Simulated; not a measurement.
# HfOs: a relaxation

Wanted: a converged relaxation for HfOs, and a check of what comes out. The structure is shown as the input types it.

Computed with an electronic-structure code (DFT, LDA, PAW with the program's default frozen-core files, scalar-relativistic, unless a step's input says otherwise).

## Step 1: Starting point

Symmetry: Pm-3m, No. 221, cubic system. The conventional cell has a = 3.239 Å, b = 3.239 Å, c = 3.239 Å, α = 90.00°, β = 90.00°, γ = 90.00°. Hf (site symmetry m-3m) is surrounded by 8 Os at 2.81 Å. Os (site symmetry m-3m) has 8 Hf at 2.81 Å in its first shell of neighbours.

Structure file:

```
CELL_PARAMETERS angstrom
3.23900 0.00000 0.00000
0.00000 3.23900 0.00000
0.00000 0.00000 3.23900
ATOMIC_POSITIONS crystal
Hf 0.00000 0.00000 0.00000
Os 0.50000 0.50000 0.50000
```

## Step 2: Running it

Input file input.yaml:

```yaml
crystal:
  lattice:
    - [3.239, 0.0, 0.0]
    - [0.0, 3.239, 0.0]
    - [0.0, 0.0, 3.239]
  atoms:
    - { symbol: Hf, position: [0.0, 0.0, 0.0] }
    - { symbol: Os, position: [0.5, 0.5, 0.5] }
kpoints:
  mp_grid: { grid: [10, 10, 10] }
scf:
  occupations: { method: fermi_dirac, width: 0.05 }
  max_iter: 80
hamiltonian:
  xc: lda
  pseudopotentials: { kind: paw }
output:
  forces: true
  stress: true
  efg: { contact_densities: true }
relax:
  f_tol: 0.005
  max_steps: 80
  cell: {}
total_charge: -4
```

The run is started by

```console
dft run input.yaml --threads 1 --pin off --max-ram 2048MiB --backend cpu --events-out ev --progress --plain --runs-dir out
```

**Question.** How will this run end, and is anything wrong with its input?

The program finished normally, with warnings (gradients without spin orbit). That alone doesn't make the input a sound one.

Look at the input: total_charge is -4. The net charge is not the one intended, so the run treats another number of electrons.

Run again and compare: delete total_charge (the default then holds).

Cost: of two timed runs behind this (inputs of 2 atoms), the shorter took 32 s of wall time and the longer 48 s, on one thread of Arm Neoverse N1. The hosts were shared, so the times are rough. The program was a development build.
